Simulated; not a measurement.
A series in volume scale on Sr

Free energy against uniform scaling of the volume at fixed shape and fractions; periodic cell, basis, potentials, k mesh and filling as listed. The results are calculated, by an electronic-structure code.

The cell before it is scaled or strained (space group Imma, No. 74):
```
cell vectors (Å)
  -2.8100     2.8600     1.5250
   2.8100    -2.8600     1.5250
   2.8100     2.8600    -1.5250
atoms (fractions of the cell vectors)
Sr  0.37500  0.12500  0.25000
Sr  0.62500  0.87500  0.75000
```

Settings of every row: functional PBE; dispersion none; potentials PAW; wave cutoff 500 eV; density cutoff 2000 eV; k mesh 11x11x11; k shift 0x0x0; occupations fermi dirac; smearing width 0.1 eV; spin none.

Limits: coarse k mesh, up to 40 meV an atom off; minimum outside the range.

```csv
row,volume scale,V (Å³/atom),energy above lowest point (meV/atom)
1,0.94,23.041,518.4
2,0.96,23.531,418.5
3,0.98,24.021,324.5
4,1,24.512,236.1
5,1.02,25.002,152.7
6,1.04,25.492,?
7,1.06,25.982,0
```

Question: what energy above lowest point should row 6 give?

Worked fit of energy above lowest point. Take u = (V_r/V)^(2/3) − 1 with V_r = 24.267 Å³ an atom, which is twice the finite (Eulerian) strain; such expansions in the strain, on which the Birch-Murnaghan equation of state is built, carry the rest volume and the bulk modulus. The shown rows have u = 0.03517, 0.02074, 0.00682, -0.00667, -0.0197, -0.0445. Least squares give energy above lowest point = 279.54 + 6566.1 × u + 6398 × u² meV/atom; a straight line predicts inner rows, each left out in turn, worse (root mean square 4 against 0.11 meV/atom). The rows lie off it by 0.0, 0.0, -0.1, 0.1, 0.0, 0.0. The withheld row has u = -0.0323, so the fit gives 279.54 + 6566.1 × (-0.0323) + 6398 × (-0.0323)² = 74.1 meV/atom.

The calculation gave 74.1 meV/atom. The fit meets it to the printed digit.

Time and hardware: 7 timed runs behind this (inputs of 2 atoms) needed 6.2 to 7.2 s of wall time each (median 6.5 s), on one thread of Arm Neoverse V2. The hosts were shared with other jobs. The program was a development build.
